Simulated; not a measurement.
GaAs:

```
As Ga
1.0
    -2.47805    2.63170    1.48483
     2.47805   -2.63170    1.48483
     2.47805    2.63170   -1.48483
As Ga
1 1
Cartesian
  0.0000 0.0000 2.8284
  0.0000 2.6317 0.3031
```

Measurements of this composition are mostly on another form, of space group No. 216.

```yaml
Program: an electronic-structure code
Task: single point
Functional: PBE
Potentials_or_basis: built-in PAW
Cutoff: "420 eV (not typed: the program's choice for these potentials)"
k_mesh: 10 × 10 × 10
Occupations: fermi-dirac, width 0.05 eV
Spin: no spin polarisation
```

On this cell: pressure -0.1 GPa; largest force 0.016 eV/Å; band gap on the k mesh none (metal or under the smearing width).

The same run follows on a disturbed copy (atoms moved at random, drawn with an rms of 0.05 Å):

```xyz
2
Lattice="-2.4781 2.6317 1.4848 2.4781 -2.6317 1.4848 2.4781 2.6317 -1.4848" Properties=species:S:1:pos:R:3 pbc="T T T"
As   -0.0283    0.0306    2.8447
Ga   -0.0192    2.6229    0.3051
```

**Question.** What does the disturbed cell give?

**Answer.** The energy (extrapolated to zero smearing) moves by +1.4 meV/atom; pressure -0.1 GPa; largest force 0.132 eV/Å; band gap on the k mesh none (metal or under the smearing width).

Forces on the atoms (eV/Å):
```
As   0.020 -0.128 -0.024
Ga  -0.020  0.128  0.024
```

Stress tensor (GPa, compression positive):
```
 0.26  0.00  0.09
 0.00 -0.56  0.05
 0.09  0.05  0.03
```

Of two timed runs behind this (PBE single point; inputs of 2 atoms), the shorter took 5.3 s of wall time and the longer 19 s, on 2 threads of Arm Neoverse V2. Launch command: `dft run input.yaml --threads 2 --pin off --max-ram 5120MiB --backend cpu --events-out ev --progress --plain --runs-dir out`. The hosts were shared with other jobs. The program was a development build.
